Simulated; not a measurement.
Crystal: CaP2Rh2.

```
Rh Ca P
1.0
    -2.00778    2.00778    4.83372
     2.00778   -2.00778    4.83372
     2.00778    2.00778   -4.83372
Rh Ca P
2 1 2
Direct
  0.25000 0.75000 0.50000
  0.75000 0.25000 0.50000
  0.00000 0.00000 0.00000
  0.38447 0.38447 0.00000
  0.61553 0.61553 0.00000
```

The cell is a database's computed one.

Base run:

| Item | Value |
| --- | --- |
| Program | unnamed code |
| Functional | PBEsol |
| Potentials or basis | built-in PAW |
| Cutoff | 420 eV (not typed: the program's choice for these potentials) |
| k mesh | 7 × 7 × 7 |
| Occupations | fermi-dirac, width 0.05 eV |
| Spin | no spin polarisation |

Its results: band gap on the k mesh none (metal or under the smearing width); pressure -3.2 GPa; largest force 0.236 eV/Å.

Q: After a change of settings the same cell gave: band gap on the k mesh none (metal or under the smearing width); pressure -3.7 GPa; largest force 0.079 eV/Å. Which change was it?
A. functional from PBEsol to PBE
B. functional from PBEsol to r2SCAN; cutoff from 420 eV (not typed: the program's choice for these potentials) to 500 eV (not typed: the program's choice for these potentials); spin from no spin polarisation to spin-orbit coupling, no magnetisation; potential files from those of the base run to others of the same set
C. hubbard terms from none to Rh d U = 3 eV; hubbard projectors from none to ortho-atomic (the default)

A: C.

Caveats: the PAW data sets come from PBE, with cores solved anew for the run's functional, which leaves a small shift of forces and pressure; U without spin polarisation on a metal has little footing (some runs); the U is typed as a test and isn't derived for this compound (some runs).

Run times: 9 timed runs behind this (inputs of 5 atoms) took 8.8 s to 4.1 min of wall time each (median 11 s), on 2 threads of Arm Neoverse V2. Among them: PBE band structure, 9.8 s; r2SCAN band structure with spin-orbit coupling, 4.1 min. Launch command: `dft run input.yaml --threads 2 --pin off --max-ram 5632MiB --backend cpu --events-out ev --progress --plain --runs-dir out`. This isn't a like-for-like benchmark. The hosts were shared with other jobs. The program was a development build.
